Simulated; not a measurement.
The system is LuN.

```
Lu N
1.0
     0.00000    2.38300    2.38300
     2.38300    0.00000    2.38300
     2.38300    2.38300    0.00000
Lu N
1 1
Direct
  0.00000 0.00000 0.00000
  0.50000 0.50000 0.50000
```

Base run:

```yaml
Program: an electronic-structure code
Functional: r2SCAN
Potentials_or_basis: built-in PAW
Cutoff: "500 eV (not typed: the program's choice for these potentials)"
k_mesh: 10 × 10 × 10
Occupations: fermi-dirac, width 0.05 eV
Spin: no spin polarisation
```

Its results: band gap on the k mesh 0.27 eV, indirect (least direct gap 0.97 eV); pressure -3.3 GPa.

Question: After a change of settings the same cell gave: band gap on the k mesh none (metal or under the smearing width); pressure 2.6 GPa. Which change was it?
A. functional from r2SCAN to PBEsol; cutoff from 500 eV (not typed: the program's choice for these potentials) to 420 eV (not typed: the program's choice for these potentials)
B. functional from r2SCAN to revPBE; cutoff from 500 eV (not typed: the program's choice for these potentials) to 420 eV (not typed: the program's choice for these potentials)
C. functional from r2SCAN to BLYP; cutoff from 500 eV (not typed: the program's choice for these potentials) to 420 eV (not typed: the program's choice for these potentials)
D. functional from r2SCAN to RPBE; cutoff from 500 eV (not typed: the program's choice for these potentials) to 420 eV (not typed: the program's choice for these potentials)

Answer: B.

r2SCAN gives the wider gap, since meta-GGAs in the generalised Kohn-Sham scheme recover part of the derivative discontinuity.

Caveats: spin-orbit coupling is left out, which moves the levels of the heavy elements; the PAW data sets come from PBE, with cores solved anew for the run's functional, which leaves a small shift of forces and pressure.

Wall-clock times with 2 atoms in the input: PBE single point, 0.99 s; revPBE band structure, 1.4 s; BLYP band structure, 1.5 s; RPBE band structure, 1.6 s; PBEsol band structure, 1.7 s; r2SCAN band structure, 3.8 s. They ran on 2 threads of Intel Xeon Platinum 8488C (Sapphire Rapids). Launch command: `dft run input.yaml --threads 2 --pin off --max-ram 5632MiB --backend cpu --events-out ev --progress --plain --runs-dir out`. This isn't a like-for-like benchmark. The hosts were shared, so the times are rough. The program was a development build.
